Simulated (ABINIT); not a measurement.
# I (I4/mmm) in ABINIT: a series of runs

One crystal, I, is run at these levels: LDA; tasks: relaxation of cell and atoms, single point.

Program: ABINIT 10.8.3 (patched build). These are calculated values, not measurements. Logs are shortened: lines on timing, memory, paths and dates and some standing lists are left out, and cuts for length are marked. The log counts tension as positive stress, the text compression.

### Step 1. Starting point

Symmetry: I4/mmm, No. 139, tetragonal system. The conventional cell has a = 3.235 Å, b = 3.235 Å, c = 8.530 Å, α = 90.00°, β = 90.00°, γ = 90.00°. I (site symmetry 4/mmm) is surrounded by 4 I at 3.23 Å.

### Step 2. Relaxation of cell and atoms, LDA

run.abi reads:

```
pp_dirpath "./"
pseudos "I.hgh"

acell 3*1.0 Angstrom
rprim
    -1.6174560000     1.6174560000     4.2648080000
     1.6174560000    -1.6174560000     4.2648080000
     1.6174560000     1.6174560000    -4.2648080000
ntypat 1
znucl 53
natom 1
typat 1
chkprim 0
chksymtnons 0
tolsym 1.0e-6
xred
            0.0            0.0            0.0

ecut 18.0
ecutsm 0.5

kptopt 1
ngkpt 8 8 8
nshiftk 1
shiftk 0.0 0.0 0.0

ixc 7

nband 8
occopt 3
tsmear 0.05 eV

nstep 80
tolvrs 1.0e-12

iomode 3
prteig 0
prtebands 0
prtwf 0
prtden 0

ionmov 2
optcell 2
ntime 50
tolmxf 2.0e-5
dilatmx 1.08
```

Potentials or basis: HGH LDA.

On the command line:

```bash
> abinit run.abi > log 2>&1
```

run.abo:

```text
.Version 10.8.3 of ABINIT
 Symmetries : space group I4/m m m (#139); Bravais tI (body-center tetrag.)
================================================================================
 Values of the parameters that define the memory need of the present run
     intxc =       0    ionmov =       2      iscf =       7    lmnmax =       6
     lnmax =       6     mgfft =      40  mpssoang =       3    mqgrid =    3001
     natom =       1  nloc_mem =       1    nspden =       1   nspinor =       1
    nsppol =       1      nsym =      16    n1xccc =       0    ntypat =       1
    occopt =       3   xclevel =       1
       mpw =        1398          nfft =       64000          nkpt =          59
================================================================================
================================================================================

--------------------------------------------------------------------------------
------------- Echo of variables that govern the present computation ------------
--------------------------------------------------------------------------------
 -outvars: echo values of preprocessed input variables --------
            acell      1.8897261259E+00  1.8897261259E+00  1.8897261259E+00 Bohr
              amu      1.26904470E+02
          chkprim           0
      chksymtnons           0
          dilatmx      1.08000000E+00
             ecut      1.80000000E+01 Hartree
           ecutsm      5.00000000E-01 Hartree
           ionmov           2
                       outvar_i_n : Printing only first  50 k-points.
              ixc           7
                       outvar_i_n : Printing only first  50 k-points.
         kptrlatt        8    0    0      0    8    0      0    0    8
          kptrlen      4.89047818E+01
            natom           1
            nband           8
            ngfft          40      40      40
             nkpt          59
            nstep          80
             nsym          16
            ntime          50
           ntypat           1
                       prtocc : prtvol=0, do not print more k-points.
           occopt           3
          optcell           2
           prtden           0
        prtebands           0
           prteig           0
            prtwf           0
            rprim     -1.6174560000E+00  1.6174560000E+00  4.2648080000E+00
                       1.6174560000E+00 -1.6174560000E+00  4.2648080000E+00
                       1.6174560000E+00  1.6174560000E+00 -4.2648080000E+00
          spgroup         139
           tolmxf      2.00000000E-05
           tolsym      1.00000000E-06
           tolvrs      1.00000000E-12
           tsmear      1.83746611E-03 Hartree
            typat      1
                       outvars : Printing only first  50 k-points.
            znucl       53.00000

================================================================================

 chkinp: Checking input parameters for consistency.

[... 39 lines left out ...]
================================================================================

=== [ionmov= 2] Broyden-Fletcher-Goldfarb-Shanno method (forces)
================================================================================

--- Iteration: ( 1/50) Internal Cycle: (1/1)
--------------------------------------------------------------------------------

---SELF-CONSISTENT-FIELD CONVERGENCE--------------------------------------------
[... 1070 lines left out ...]
 Difference of energy with previous step (new-old):
           Absolute (Ha)=-1.36361E-07
           Relative     =-1.18142E-08

 At Broyd/MD step  12, gradients are converged :
  max grad (force/stress) = 9.3265E-07 < tolmxf= 2.0000E-05 ha/bohr (free atoms)

================================================================================

 ----iterations are completed or convergence reached----

 Mean square residual over all n,k,spin=   36.009E-07; max=  16.339E-04
 reduced coordinates (array xred) for    1 atoms
       0.000000000000      0.000000000000      0.000000000000
 rms dE/dt=  0.0000E+00; max dE/dt=  0.0000E+00; dE/dt below (all hartree)
    1       0.000000000000      0.000000000000      0.000000000000

 cartesian coordinates (angstrom) at end:
    1      0.00000000000000     0.00000000000000     0.00000000000000

 cartesian forces (hartree/bohr) at end:
    1     -0.00000000000000    -0.00000000000000    -0.00000000000000
 frms,max,avg= 0.0000000E+00 0.0000000E+00   0.000E+00  0.000E+00  0.000E+00 h/b

 cartesian forces (eV/Angstrom) at end:
    1     -0.00000000000000    -0.00000000000000    -0.00000000000000
 frms,max,avg= 0.0000000E+00 0.0000000E+00   0.000E+00  0.000E+00  0.000E+00 e/A
 length scales=  7.943279011931  7.943279011931  7.943279011931 bohr
              =  4.203402230107  4.203402230107  4.203402230107 angstroms
 Fermi (or HOMO) energy (hartree) =  -0.03998   Average Vxc (hartree)=  -0.32168
 Eigenvalues (hartree) for nkpt=  59  k points:
 kpt#   1, nband=  8, wtk=  0.00195, kpt=  0.0000  0.0000  0.0000 (reduced coord)
  -0.56824   -0.09451    0.00140    0.00140    0.13693    0.24374    0.27848    0.40931
      occupation numbers for kpt#   1
   2.00000    2.00000    0.00000    0.00000    0.00000    0.00000    0.00000    0.00000
 prteigrs : prtvol=0 or 1, do not print more k-points.

--- !EnergyTerms
iteration_state     : {dtset: 1, itime: 12, icycle: 1, }
comment             : Components of total free energy in Hartree
kinetic             :  3.32188309537579E+00
hartree             :  9.15349492342019E-01
xc                  : -2.23125313833311E+00
Ewald energy        : -1.11854546593213E+01
psp_core            :  1.58417487010859E+00
local_psp           : -3.67245536114658E+00
non_local_psp       : -2.74243870591754E-01
internal            : -1.15419995715663E+01
'-kT*entropy'       : -1.50090106566099E-04
total_energy        : -1.15421496616729E+01
total_energy_eV     : -3.14077892552699E+02
band_energy         : -1.70633321294433E+00
...

 Cartesian components of stress tensor (hartree/bohr^3)
  sigma(1 1)= -3.01810303E-09  sigma(3 2)=  0.00000000E+00
  sigma(2 2)= -3.01810304E-09  sigma(3 1)=  0.00000000E+00
  sigma(3 3)= -9.32652441E-09  sigma(2 1)=  0.00000000E+00

-Cartesian components of stress tensor (GPa)         [Pressure=  1.5066E-04 GPa]
- sigma(1 1)= -8.87956569E-05  sigma(3 2)=  0.00000000E+00
- sigma(2 2)= -8.87956570E-05  sigma(3 1)=  0.00000000E+00
- sigma(3 3)= -2.74395822E-04  sigma(2 1)=  0.00000000E+00

== END DATASET(S) ==============================================================
================================================================================

 -outvars: echo values of variables after computation  --------
            acell      7.9432790119E+00  7.9432790119E+00  7.9432790119E+00 Bohr
           etotal     -1.1542149662E+01
            fcart     -0.0000000000E+00 -0.0000000000E+00 -0.0000000000E+00
            rprim     -3.7610283362E-01  3.7610283362E-01  8.4681362594E-01
                       3.7610283362E-01 -3.7610283362E-01  8.4681362594E-01
                       3.7610283362E-01  3.7610283362E-01 -8.4681362594E-01
           strten     -3.0181030331E-09 -3.0181030383E-09 -9.3265244121E-09
                       0.0000000000E+00  0.0000000000E+00  0.0000000000E+00
 Calculation completed.
```

Wall time 4.5 min (1 thread of Arm Neoverse V1, shared host); peak memory 0.08 GiB.

What came out:

```
Free energy                            : -314.0779 eV
Relaxed volume                         : 35.58 Å³/atom
Relaxed cell                           : a = 4.203 Å, b = 4.203 Å, c = 4.203 Å, α = 135.82°, β = 135.82°, γ = 64.27°
Space group after relaxing (to 0.05 Å) : I4/mmm (No. 139)
Energy gained by relaxing              : 59.4 meV/atom
Ionic steps                            : 12
Pressure after relaxing                : 0.0 GPa
Band gap on the k mesh                 : none (metal or under the smearing width)
```

Step by step:
```csv
step,energy change (eV),largest force (eV/Å),pressure (GPa),volume (Å³)
1,0.0000,0.0000,-1.98,44.63
2,-0.0035,0.0000,-1.82,44.36
3,-0.0190,0.0000,-0.01,41.73
4,-0.0196,0.0000,-0.22,41.92
5,-0.0208,0.0000,-0.43,41.99
6,-0.0258,0.0000,-0.96,41.69
7,-0.0364,0.0000,-1.62,40.20
8,-0.0451,0.0000,-1.76,36.68
9,-0.0529,0.0000,-1.30,37.32
10,-0.0587,0.0000,-0.30,36.24
11,-0.0594,0.0000,0.03,35.55
12,-0.0594,0.0000,0.00,35.58
```

Final structure:
```xyz
1
Lattice="-1.5809 1.5809 3.5595 1.5809 -1.5809 3.5595 1.5809 1.5809 -3.5595" Properties=species:S:1:pos:R:3 pbc="T T T"
I     0.0000    0.0000    0.0000
```

Caveat: the volume moved by over 15 %; HGH potentials are hard and often keep d shells in the core, so these values are rough; an odd number of electrons without spin polarisation forces a metal; a magnetic or distorted state may lie lower.

### Step 3. Single point, LDA (cell relaxed)

run.abi reads:

```
# Pseudopotentials
pp_dirpath "./"
pseudos "I.hgh"

# Structure
acell 7.9432790171 7.9432790171 7.9432790171
rprim
    -0.3761028332     0.3761028332     0.8468136263
     0.3761028332    -0.3761028332     0.8468136263
     0.3761028332     0.3761028332    -0.8468136263
ntypat 1
znucl 53
natom 1
typat 1
xred
     0.0000000000     0.0000000000     0.0000000000
chkprim 0
chksymtnons 0
tolsym 1.0e-6

# Plane-wave basis
ecut 18.0

# k points
kptopt 1
ngkpt 8 8 8
nshiftk 1
shiftk 0.0 0.0 0.0

# Exchange and correlation
ixc 7

# Bands and occupations
nband 8
occopt 3
tsmear 0.00183747

# SCF cycle
nstep 100
tolvrs 1.0e-10

# Output
iomode 3
prtwf 0
prteig 0
prtebands 0
prtden 1
prtvha 1
prtvclmb 1
prtpot 1
prtelf 1
```

Potentials or basis: HGH LDA.

On the command line:

```bash
> abinit run.abi > log 2>&1
```

run.abo:

```text
.Version 10.8.3 of ABINIT
 Symmetries : space group I4/m m m (#139); Bravais tI (body-center tetrag.)
================================================================================
 Values of the parameters that define the memory need of the present run
     intxc =       0    ionmov =       0      iscf =       7    lmnmax =       6
     lnmax =       6     mgfft =      32  mpssoang =       3    mqgrid =    3001
     natom =       1  nloc_mem =       1    nspden =       1   nspinor =       1
    nsppol =       1      nsym =      16    n1xccc =       0    ntypat =       1
    occopt =       3   xclevel =       1
       mpw =         886          nfft =       32768          nkpt =          59
================================================================================
================================================================================

--------------------------------------------------------------------------------
------------- Echo of variables that govern the present computation ------------
--------------------------------------------------------------------------------
 -outvars: echo values of preprocessed input variables --------
            acell      7.9432790171E+00  7.9432790171E+00  7.9432790171E+00 Bohr
              amu      1.26904470E+02
          chkprim           0
      chksymtnons           0
             ecut      1.80000000E+01 Hartree
                       outvar_i_n : Printing only first  50 k-points.
              ixc           7
                       outvar_i_n : Printing only first  50 k-points.
         kptrlatt        8    0    0      0    8    0      0    0    8
          kptrlen      4.77998359E+01
            natom           1
            nband           8
            ngfft          32      32      32
             nkpt          59
            nstep         100
             nsym          16
           ntypat           1
                       prtocc : prtvol=0, do not print more k-points.
           occopt           3
        prtebands           0
           prteig           0
           prtelf           1
           prtpot           1
         prtvclmb           1
           prtvha           1
            prtwf           0
            rprim     -3.7610283320E-01  3.7610283320E-01  8.4681362630E-01
                       3.7610283320E-01 -3.7610283320E-01  8.4681362630E-01
                       3.7610283320E-01  3.7610283320E-01 -8.4681362630E-01
          spgroup         139
           tolsym      1.00000000E-06
[... 116 lines left out ...]
    1        2.00000          2.83783380
================================================================================

 ----iterations are completed or convergence reached----

 Mean square residual over all n,k,spin=   21.091E-07; max=  42.415E-05
 reduced coordinates (array xred) for    1 atoms
       0.000000000000      0.000000000000      0.000000000000
 rms dE/dt=  0.0000E+00; max dE/dt=  0.0000E+00; dE/dt below (all hartree)
    1       0.000000000000      0.000000000000      0.000000000000

 cartesian coordinates (angstrom) at end:
    1      0.00000000000000     0.00000000000000     0.00000000000000

 cartesian forces (hartree/bohr) at end:
    1     -0.00000000000000    -0.00000000000000    -0.00000000000000
 frms,max,avg= 0.0000000E+00 0.0000000E+00   0.000E+00  0.000E+00  0.000E+00 h/b

 cartesian forces (eV/Angstrom) at end:
    1     -0.00000000000000    -0.00000000000000    -0.00000000000000
 frms,max,avg= 0.0000000E+00 0.0000000E+00   0.000E+00  0.000E+00  0.000E+00 e/A
 length scales=  7.943279017100  7.943279017100  7.943279017100 bohr
              =  4.203402232842  4.203402232842  4.203402232842 angstroms
 Fermi (or HOMO) energy (hartree) =  -0.03998   Average Vxc (hartree)=  -0.32168
 Eigenvalues (hartree) for nkpt=  59  k points:
 kpt#   1, nband=  8, wtk=  0.00195, kpt=  0.0000  0.0000  0.0000 (reduced coord)
  -0.56825   -0.09451    0.00140    0.00140    0.13693    0.24374    0.27847    0.40932
      occupation numbers for kpt#   1
   2.00000    2.00000    0.00000    0.00000    0.00000    0.00000    0.00000    0.00000
 prteigrs : prtvol=0 or 1, do not print more k-points.

--- !EnergyTerms
iteration_state     : {dtset: 1, }
comment             : Components of total free energy in Hartree
kinetic             :  3.32202685314334E+00
hartree             :  9.15368893986885E-01
xc                  : -2.23126311807432E+00
Ewald energy        : -1.11854546568392E+01
psp_core            :  1.58417486989962E+00
local_psp           : -3.67263095883440E+00
non_local_psp       : -2.74283957223918E-01
internal            : -1.15420620739420E+01
'-kT*entropy'       : -1.50098087728674E-04
total_energy        : -1.15422121720297E+01
total_energy_eV     : -3.14079593546164E+02
band_energy         : -1.70637948327522E+00
...

 Cartesian components of stress tensor (hartree/bohr^3)
  sigma(1 1)=  1.37169228E-05  sigma(3 2)=  0.00000000E+00
  sigma(2 2)=  1.37169228E-05  sigma(3 1)=  0.00000000E+00
  sigma(3 3)=  1.35709176E-05  sigma(2 1)=  0.00000000E+00

-Cartesian components of stress tensor (GPa)         [Pressure= -4.0213E-01 GPa]
- sigma(1 1)=  4.03565802E-01  sigma(3 2)=  0.00000000E+00
- sigma(2 2)=  4.03565802E-01  sigma(3 1)=  0.00000000E+00
- sigma(3 3)=  3.99270182E-01  sigma(2 1)=  0.00000000E+00

== END DATASET(S) ==============================================================
================================================================================

 -outvars: echo values of variables after computation  --------
            acell      7.9432790171E+00  7.9432790171E+00  7.9432790171E+00 Bohr
           etotal     -1.1542212172E+01
            fcart     -0.0000000000E+00 -0.0000000000E+00 -0.0000000000E+00
            rprim     -3.7610283320E-01  3.7610283320E-01  8.4681362630E-01
                       3.7610283320E-01 -3.7610283320E-01  8.4681362630E-01
                       3.7610283320E-01  3.7610283320E-01 -8.4681362630E-01
           strten      1.3716922819E-05  1.3716922819E-05  1.3570917635E-05
                       0.0000000000E+00  0.0000000000E+00  0.0000000000E+00
 Calculation completed.
```

Run time: 12 s. Hardware: 1 thread of Arm Neoverse V1, shared host; peak memory 0.07 GiB.

What came out:

* Free energy: -314.0796 eV
* Pressure: -0.4 GPa
* Band gap on the k mesh: none (metal or under the smearing width)
* Valence electrons inside the program's atomic spheres: I 2.84 (radii [1.0584] Å)

Caveat: HGH potentials are hard and often keep d shells in the core, so these values are rough; an odd number of electrons without spin polarisation forces a metal; a magnetic or distorted state may lie lower.
